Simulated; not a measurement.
# ScF3: equation of state with r2SCAN+U

ScF3:

```xyz
4
Lattice="4.0125 0.0000 0.0000 0.0000 4.0125 0.0000 0.0000 0.0000 4.0125" Properties=species:S:1:pos:R:3 pbc="T T T"
Sc    0.0000    0.0000    0.0000
F     0.0000    0.0000    2.0062
F     0.0000    2.0062    0.0000
F     2.0062    0.0000    0.0000
```

```
Program             : unnamed code
Task                : equation of state
Functional          : r2SCAN
Potentials or basis : all-electron LAPW, scalar-relativistic
Basis error allowed : 0.001 eV/atom
k mesh              : 7 × 7 × 7
Occupations         : fermi-dirac, width 0.15 eV
Spin                : no spin polarisation
Hubbard terms       : Sc d U = 7 eV
```

```yaml
Equilibrium_volume: "17.34 Å³/atom (rough: see the caveat)"
Bulk_modulus: 85 GPa (rough)
```

Energy against volume, from the lowest point:
| volume (Å³/atom) | energy (meV/atom) |
| --- | --- |
| 15.181 | 89.42 |
| 15.504 | 62.10 |
| 15.827 | 40.43 |
| 16.150 | 23.85 |
| 16.473 | 11.86 |
| 16.796 | 4.05 |
| 17.119 | 0.00 |

All runs of the series together: 90 s on 2 threads of Arm Neoverse V1 (shared host).

Caveat: the minimum lies near or beyond the end of the volumes run; U is the effective U less J, on atomic orbitals that reach past the spheres.
